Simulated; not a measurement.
# SnS: the cost of one run

Computed with an electronic-structure code (DFT PBEsol, scalar-relativistic, plane waves, PAW, unless a step's input says otherwise).

3 further runs of the same task are left out: 3 set aside as unsound or not needed.

**1. The starting structure**

The structure is cubic, space group Fm-3m (No. 225). Conventional cell: a = 5.739 Å, b = 5.739 Å, c = 5.739 Å, α = 90.00°, β = 90.00°, γ = 90.00°. Sn (site symmetry m-3m) is surrounded by 6 S at 2.87 Å. S (site symmetry m-3m) is surrounded by 6 Sn at 2.87 Å.

Structure file:

```cif
data_structure
_symmetry_space_group_name_H-M 'Fm-3m'
_symmetry_Int_Tables_number 225
_cell_length_a 5.7394
_cell_length_b 5.7394
_cell_length_c 5.7394
_cell_angle_alpha 90.000
_cell_angle_beta 90.000
_cell_angle_gamma 90.000
_cell_volume 189.06
loop_
_atom_site_label
_atom_site_type_symbol
_atom_site_symmetry_multiplicity
_atom_site_Wyckoff_symbol
_atom_site_fract_x
_atom_site_fract_y
_atom_site_fract_z
_atom_site_occupancy
Sn1 Sn 4 b 0.50000 0.00000 0.00000 1
S1 S 4 a 0.00000 0.00000 0.00000 1
```

This cell was relaxed beforehand with the same method: volume 23.63 Å³/atom, gap on the mesh 0.70 eV.

**2. Relaxing at 30 GPa**

At a set pressure the run lowers the enthalpy E + PV, so the energy alone may rise along the way.

File input.yaml:

```yaml
crystal:
  lattice:
    - [0.0, 2.8697034061, 2.8697034061]
    - [2.8697034061, 0.0, 2.8697034061]
    - [2.8697034061, 2.8697034061, 0.0]
  atoms:
    - { symbol: Sn, position: [0.5, 0.5, 0.5] }
    - { symbol: S, position: [0.0, 0.0, 0.0] }
basis:
  ecutwfc: 420
kpoints:
  mp_grid: { grid: [8, 8, 8] }
hamiltonian:
  xc: pbesol
scf:
  occupations: { method: fixed }
output:
  forces: true
  stress: true
  eigenvalues: true
relax:
  adjacent_minimum: "off"
  f_tol: 0.001
  max_steps: 60
  cell: { stress_tol: 0.02, p_target: 30.0 }
```

Command:

```sh
$ dft run input.yaml --threads 1 --pin off --max-ram 3072MiB --backend cpu --events-out ev --progress --plain --runs-dir out
```

Q: Estimate wall time and peak memory on 1 thread of AMD EPYC 9R45 (Zen 5), shared host.

About 4 s, with a peak of 0.36 GiB.
